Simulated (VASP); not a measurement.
Here is a VASP 6.6.1 calculation.

File INCAR:

```
  ALGO = Normal
  EDIFF = 1E-6
  ENCUT = 520
  GGA = PS
  ISIF = 2
  ISMEAR = 0
  LASPH = T
  LCHARG = F
  LREAL = F
  LWAVE = F
  NBANDS = 21
  NELM = 100
  PREC = Accurate
  SIGMA = 0.15
```

The input KPOINTS:

```
k-points
0
Gamma
  16 16 16
```

Contents of POSCAR:

```
InRh
1.0
    3.1960000000      0.0000000000      0.0000000000
    0.0000000000      3.1960000000      0.0000000000
    0.0000000000      0.0000000000      3.1960000000
In Rh
1 1
Direct
    0.5000000000      0.5000000000      0.5000000000
    0.0000000000      0.0000000000      0.0000000000
```

Potentials or basis: VASP PAW PBE potentials, release 64 (In_d, Rh_pv).

Command:

```sh
$ cat potpaw_PBE.64/In_d/POTCAR potpaw_PBE.64/Rh_pv/POTCAR > POTCAR
$ mpirun -np 1 vasp_std > vasp.out
```

Predict the band gap on the k mesh.

none (metal or under the smearing width).

Predict the pressure.

-0.9 GPa.

Caveat: the PAW data sets were made with another functional, which shifts forces and pressure a little.

Cost: the PBEsol single point behind this (2 atoms in its input) took 55 s of wall time on one MPI rank of Intel Xeon Platinum 8488C (Sapphire Rapids). The host was shared with other jobs.
